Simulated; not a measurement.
Structure: a 17-atom cell of Al2Si2O9H4 (Cm) from a materials database, at its r2SCAN+rVV10 minimum. It is monoclinic, Cm (No. 8); a = 5.115 Å, b = 8.888 Å, c = 7.118 Å, β = 91.8° in the conventional setting, 9.51 Å³ an atom. Al is surrounded by 6 O at 1.87–1.99 Å; Si is surrounded by 4 O at 1.61–1.62 Å; H is surrounded by 1 O at 0.96 Å; O is surrounded by 2 Si at 1.62 Å; O is surrounded by 2 Si at 1.61 Å; O is surrounded by 1 Si at 1.61 Å and 2 Al at 1.94–1.99 Å (further sites aren't listed).

```cif
data_structure
_symmetry_space_group_name_H-M 'Cm'
_symmetry_Int_Tables_number 8
_cell_length_a 5.1146
_cell_length_b 8.8882
_cell_length_c 7.1180
_cell_angle_alpha 90.000
_cell_angle_beta 91.752
_cell_angle_gamma 90.000
_cell_volume 323.43
loop_
_atom_site_label
_atom_site_type_symbol
_atom_site_symmetry_multiplicity
_atom_site_Wyckoff_symbol
_atom_site_fract_x
_atom_site_fract_y
_atom_site_fract_z
_atom_site_occupancy
Al1 Al 4 b 0.83139 0.16409 0.51822 1
Si1 Si 4 b 0.00905 0.32940 0.13439 1
H1 H 2 a 0.13792 0.00000 0.35962 1
H2 H 2 a 0.52318 0.00000 0.68623 1
H3 H 4 b 0.66275 0.31283 0.78374 1
O1 O 4 b 0.77289 0.23069 0.03930 1
O2 O 2 a 0.45406 0.00000 0.06852 1
O3 O 4 b 0.52070 0.19076 0.35923 1
O4 O 2 a 0.95026 0.00000 0.36897 1
O5 O 4 b 0.65172 0.31322 0.64833 1
O6 O 2 a 0.70426 0.00000 0.65266 1
```

4 runs of a plane-wave code on this cell differ in the functional (and in the settings that go with it). Levels are in eV from each run's valence top; v1 is the last filled band, c1 the first empty one.

Run A, mean stress +0.8 GPa (compression positive):
```tsv
point	v5	v3	v1	c1	c2	c3
Γ	-0.62	-0.39	-0.12	6.00	8.97	9.53
Y	-1.23	-0.80	-0.07	8.47	8.48	9.53
M	-1.19	-0.77	-0.08	8.80	8.84	9.03
A	-0.63	-0.44	-0.12	7.00	7.60	9.92
L₂	-1.13	-0.53	0.00	8.43	8.96	9.21
V₂	-1.11	-0.55	-0.06	8.26	8.85	9.28
```

Run B, mean stress +0.7 GPa (compression positive):
```tsv
point	v5	v3	v1	c1	c2	c3
Γ	-0.59	-0.41	-0.10	7.19	10.19	10.72
Y	-1.23	-0.79	-0.08	9.70	9.74	10.73
M	-1.19	-0.76	-0.09	10.03	10.10	10.30
A	-0.61	-0.46	-0.10	8.20	8.82	11.07
L₂	-1.16	-0.55	0.00	9.66	10.21	10.46
V₂	-1.13	-0.59	-0.07	9.50	10.09	10.46
```

Run C, mean stress +6.3 GPa (compression positive):
```tsv
point	v5	v3	v1	c1	c2	c3
Γ	-0.61	-0.40	-0.12	5.31	8.20	8.59
Y	-1.23	-0.79	-0.07	7.66	7.81	8.76
M	-1.18	-0.76	-0.08	7.99	8.15	8.32
A	-0.62	-0.44	-0.12	6.29	6.88	8.94
L₂	-1.12	-0.53	0.00	7.69	8.22	8.47
V₂	-1.10	-0.55	-0.06	7.52	8.11	8.49
```

Run D, mean stress +0.6 GPa (compression positive):
```tsv
point	v5	v3	v1	c1	c2	c3
Γ	-0.59	-0.41	-0.10	7.95	10.96	11.50
Y	-1.23	-0.79	-0.08	10.48	10.52	11.51
M	-1.18	-0.76	-0.09	10.81	10.88	11.08
A	-0.60	-0.46	-0.10	8.98	9.59	11.85
L₂	-1.16	-0.55	0.00	10.44	10.99	11.24
V₂	-1.13	-0.59	-0.07	10.28	10.87	11.24
```

Problem. Match the runs to PBE, r2SCAN, HSE06, PBE0.

Solution. A is r2SCAN, B is HSE06, C is PBE, D is PBE0. In order of the gap: PBE 5.31, r2SCAN 6.00, HSE06 7.19, PBE0 7.95 eV.

Spin-unpolarised throughout; all numbers are computed.

The program warns that its thresholds are loose for a hybrid's stress.

The meshes of the hybrids are coarse, so their gaps aren't converged to the digits shown.

Time and hardware: 6 timed runs behind this (inputs of 17 atoms) took 3.8 to 62 s of wall time each (median 26 s), on one NVIDIA H100 GPU, with 2 threads of AMD EPYC 7R13 (Zen 3). Among them: PBE band structure, 3.8 s; r2SCAN single point, 4.4 s; HSE06 single point, 30 s; PBE0 single point, 34 s; r2SCAN+rVV10 relaxation, 62 s. This isn't a like-for-like benchmark. The hosts were shared, so the times are rough. The program was a development build.
